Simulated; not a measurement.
A relaxation computed with an electronic-structure code, from input to last step.

```yaml
crystal:
  lattice:
    - [4.3924313975, 0.0, 0.0]
    - [-2.1962156988, 3.8039571746, 0.0]
    - [0.0, 0.0, 5.9686460604]
  atoms:
    - { symbol: Ba, position: [0.6666666667, 0.3333333333, 0.75] }
    - { symbol: Ba, position: [0.3333333333, 0.6666666667, 0.25] }
    - { symbol: H, position: [0.3333333333, 0.6666666667, 0.75] }
    - { symbol: H, position: [0.6666666667, 0.3333333333, 0.25] }
    - { symbol: H, position: [0.0, 0.0, 0.5] }
    - { symbol: H, position: [0.0, 0.0, 0.0] }
basis:
  ecutwfc: 420
kpoints:
  mp_grid: { grid: [6, 6, 6] }
hamiltonian:
  xc: pbe
scf:
  occupations: { method: gaussian, width: 0.02 }
output:
  forces: true
  stress: true
  eigenvalues: true
relax:
  adjacent_minimum: "off"
  f_tol: 0.01
  max_steps: 30
  cell: { stress_tol: 0.1, fix: [volume] }
```

```bash
dft run input.yaml --threads 2 --pin off --max-ram 5120MiB --backend cpu --events-out ev --progress --plain --runs-dir out
```

These are results of DFT PBE, scalar-relativistic, plane waves, PAW, not measurements.

The volume is held at 0.97 times that of the relaxed cell.

Of 3 frames 3 are shown, positions in Å and forces in eV/Å; the SCF threshold varies from step to step. Steps run on the plane waves of an earlier cell, with a Pulay correction in the pressure. The basis is chosen afresh for the last frame, the zero of the energies, and at times for earlier ones too; energy and pressure step there, also at an unchanged geometry.

```xyz
6
Lattice="4.3924 0.0000 0.0000 -2.1962 3.8040 0.0000 0.0000 0.0000 5.9686" Properties=species:S:1:pos:R:3:forces:R:3 pbc="T T T" step=1 free_energy_over_end_meV_per_atom=0.27 pressure_GPa=1.08
Ba    2.1962    1.2680    4.4765    0.0000    0.0000    0.0000
Ba    0.0000    2.5360    1.4922    0.0000    0.0000    0.0000
H     0.0000    2.5360    4.4765    0.0000    0.0000    0.0000
H     2.1962    1.2680    1.4922    0.0000    0.0000    0.0000
H     0.0000    0.0000    2.9843    0.0000    0.0000    0.0000
H     0.0000    0.0000    0.0000    0.0000    0.0000    0.0000
6
Lattice="4.4107 0.0000 0.0000 -2.2054 3.8198 0.0000 0.0000 0.0000 5.9192" Properties=species:S:1:pos:R:3:forces:R:3 pbc="T T T" step=2 free_energy_over_end_meV_per_atom=0.00 pressure_GPa=0.93
Ba    2.2054    1.2733    4.4394    0.0000    0.0000    0.0000
Ba    0.0000    2.5465    1.4798    0.0000    0.0000    0.0000
H     0.0000    2.5465    4.4394    0.0000    0.0000    0.0000
H     2.2054    1.2733    1.4798    0.0000    0.0000    0.0000
H     0.0000    0.0000    2.9596    0.0000    0.0000    0.0000
H     0.0000    0.0000    0.0000    0.0000    0.0000    0.0000
6
Lattice="4.4107 0.0000 0.0000 -2.2054 3.8198 0.0000 0.0000 0.0000 5.9192" Properties=species:S:1:pos:R:3:forces:R:3 pbc="T T T" step=3 free_energy_over_end_meV_per_atom=0.00 pressure_GPa=0.93
Ba    2.2054    1.2733    4.4394    0.0000    0.0000    0.0000
Ba    0.0000    2.5465    1.4798    0.0000    0.0000    0.0000
H     0.0000    2.5465    4.4394    0.0000    0.0000    0.0000
H     2.2054    1.2733    1.4798    0.0000    0.0000    0.0000
H     0.0000    0.0000    2.9596    0.0000    0.0000    0.0000
H     0.0000    0.0000    0.0000    0.0000    0.0000    0.0000
```

The run took 4.5 s on 2 threads of Arm Neoverse V2, with other jobs on the host, peak memory 0.37 GiB.